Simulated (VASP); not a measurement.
Crystal: TiH.

```xyz
2
Lattice="-0.0135 2.0924 2.1214 2.0748 -0.0896 2.1975 1.9469 2.0405 0.0384" Properties=species:S:1:pos:R:3 pbc="T T T"
Ti   -0.0032    2.0902    2.1146
H     1.9939    2.0239    2.1854
```

The cell comes from a database or a generator and needn't be the stable form of this composition.

The cell isn't the ideal one: cell sheared at random, sigma 0.03, atoms nudged by 0.01 Å.

* Program: VASP 6.6.1
* Task: relaxation of cell and atoms
* Functional: PBE
* Potentials or basis: VASP PAW PBE potentials, release 64 (Ti_sv, H)
* Cutoff: 600 eV
* k mesh: 11 × 10 × 11
* Occupations: gaussian, width 0.05 eV
* Spin: no spin polarisation

At the start: pressure 1.7 GPa; volume 9.10 Å³/atom.

How do energy, volume and symmetry change on relaxing?

Over 7 steps the energy falls by 20.3 meV/atom and the volume is 9.19 Å³/atom (+1.0 %); space group I4/mmm (No. 139, to 0.05 Å).

Step by step:
```
step  energy change (eV)  largest force (eV/Å)  pressure (GPa)  volume (Å³)
   1              0.0000                0.1077            1.66        18.20
   2             -0.0278                0.0575           -0.39        18.44
   3             -0.0375                0.0149           -2.08        18.66
   4             -0.0403                0.0137            0.55        18.31
   5             -0.0404                0.0134            0.19        18.36
   6             -0.0405                0.0102            0.06        18.37
   7             -0.0405                0.0081           -0.04        18.39
```

Final structure:
```
Ti H
1.0
     0.00261    2.12507    2.14497
     2.00437   -0.00770    2.15535
     2.00799    2.12998   -0.00269
Ti H
1 1
Direct
  0.99925 0.99949 0.00051
  0.50075 0.50051 0.49949
```

Timing: the PBE cell relaxation behind this (2 atoms in its input) needed 5.7 min of wall time on one MPI rank of AMD EPYC 9R45 (Zen 5). Command: `mpirun -np 1 vasp_std > vasp.out`. The host was shared, so the time is rough.
